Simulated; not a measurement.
A run of the program is set up as follows.

File input.yaml:

```yaml
crystal:
  lattice:
    - [-2.784, 2.784, 2.372]
    - [2.784, -2.784, 2.372]
    - [2.784, 2.784, -2.372]
  atoms:
    - { symbol: W, position: [0.8308, 0.6692, 0.5] }
    - { symbol: W, position: [0.3308, 0.8308, 0.1616] }
    - { symbol: W, position: [0.1692, 0.3308, 0.5] }
    - { symbol: W, position: [0.6692, 0.1692, 0.8384] }
    - { symbol: B, position: [0.75, 0.75, 0.0] }
    - { symbol: B, position: [0.25, 0.25, 0.0] }
hamiltonian:
  xc: blyp
  pseudopotentials: { kind: paw }
kpoints:
  mp_grid: { grid: [5, 5, 5] }
  band_path:
    path:
      - [[0.0, 0.0, 0.0], [0.0, 0.0, 0.5], [-0.5, 0.5, 0.5], [0.0, 0.0, 0.0], [0.4314808966, 0.4314808966, -0.4314808966], [0.25, 0.25, 0.25], [0.0, 0.5, 0.0], [-0.4314808966, 0.5685191034, 0.4314808966], [-0.5, 0.5, 0.5]]
      - [[0.0, 0.0, 0.5], [0.25, 0.25, 0.25]]
    npoints: 14
scf:
  occupations: { method: fermi_dirac, width: 0.05 }
  n_extra_bands: 15
output:
  forces: true
  stress: true
  eigenvalues: true
  fatbands: false
  write_density: true
  write_potential: true
  elf: true
  volumetric_format: npy
```

Potentials or basis: built-in PAW.

Run with:

```console
$ dft run input.yaml --threads 2 --pin off --max-ram 5632MiB --backend cpu --events-out ev --progress --plain --runs-dir out
```

Problem. Estimate the pressure.

Solution. 15.4 GPa.

Problem. What does it give for the largest force?

Solution. 0.087 eV/Å.

Problem. Predict the band gap on the k mesh.

Solution. None (metal or under the smearing width).

Forces in eV/Å, atoms in the order of the input:
```
W   -0.062  0.062  0.000
W    0.062  0.062  0.000
W    0.062 -0.062  0.000
W   -0.062 -0.062  0.000
B    0.000  0.000  0.000
B    0.000  0.000  0.000
```

Caveat: spin-orbit coupling is left out, which moves the levels of the heavy elements; the PAW data sets come from PBE, with cores solved anew for the run's functional, which leaves a small shift of forces and pressure.

Run time: a run of the BLYP band structure behind this (6 atoms in its input) needed 12 s of wall time on 2 threads of Arm Neoverse N1, with a peak memory of 0.46 GiB. The host was shared, so the time is rough. The program was a development build.
